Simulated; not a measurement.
Method: DFT PBE, scalar-relativistic, plane waves, PAW. All cells share a 420 eV cutoff and Γ-centred k meshes spaced at most about 0.3 Å⁻¹ (2π included). No spin polarisation.

Temperature and zero-point effects are left out.

Problem. Order these relaxed structures of AlIn2N3 by energy, lowest first, with the energy over the lowest of them.
A.

```cif
data_structure
_symmetry_space_group_name_H-M 'P3m1'
_symmetry_Int_Tables_number 156
_cell_length_a 3.4110
_cell_length_b 3.4110
_cell_length_c 8.4502
_cell_angle_alpha 90.000
_cell_angle_beta 90.000
_cell_angle_gamma 120.000
_cell_volume 85.15
loop_
_atom_site_label
_atom_site_type_symbol
_atom_site_symmetry_multiplicity
_atom_site_Wyckoff_symbol
_atom_site_fract_x
_atom_site_fract_y
_atom_site_fract_z
_atom_site_occupancy
Al1 Al 1 a 0.00000 0.00000 0.32989 1
In1 In 1 b 0.33333 0.66667 0.00975 1
In2 In 1 c 0.66667 0.33333 0.65475 1
N1 N 1 b 0.33333 0.66667 0.75402 1
N2 N 1 c 0.66667 0.33333 0.39355 1
N3 N 1 a 0.00000 0.00000 0.10805 1
```

B.

```cif
data_structure
_symmetry_space_group_name_H-M 'Cmc2_1'
_symmetry_Int_Tables_number 36
_cell_length_a 10.2907
_cell_length_b 5.9228
_cell_length_c 5.5002
_cell_angle_alpha 90.000
_cell_angle_beta 90.000
_cell_angle_gamma 90.000
_cell_volume 335.23
loop_
_atom_site_label
_atom_site_type_symbol
_atom_site_symmetry_multiplicity
_atom_site_Wyckoff_symbol
_atom_site_fract_x
_atom_site_fract_y
_atom_site_fract_z
_atom_site_occupancy
Al1 Al 4 a 0.00000 0.65886 0.48922 1
In1 In 8 b 0.66190 0.67352 0.48725 1
N1 N 8 b 0.65107 0.68186 0.88539 1
N2 N 4 a 0.00000 0.63171 0.83750 1
```

Solution. B (0 meV/atom), A (103 meV/atom). Forms: B Cmc2_1; A P3m1. Counting N atoms around Al and In (those within 1.25 times the shortest such distance or 1.15 times the sum of covalent radii): B has Al 4, In 4; A has Al 4, In 4. Origin: A, invented; B, reached from a Materials Project cell.

Cells relaxed within their symmetry can be saddle points. Some structure types and database cells were kept out of the candidates from the start, so a known form may be missing.
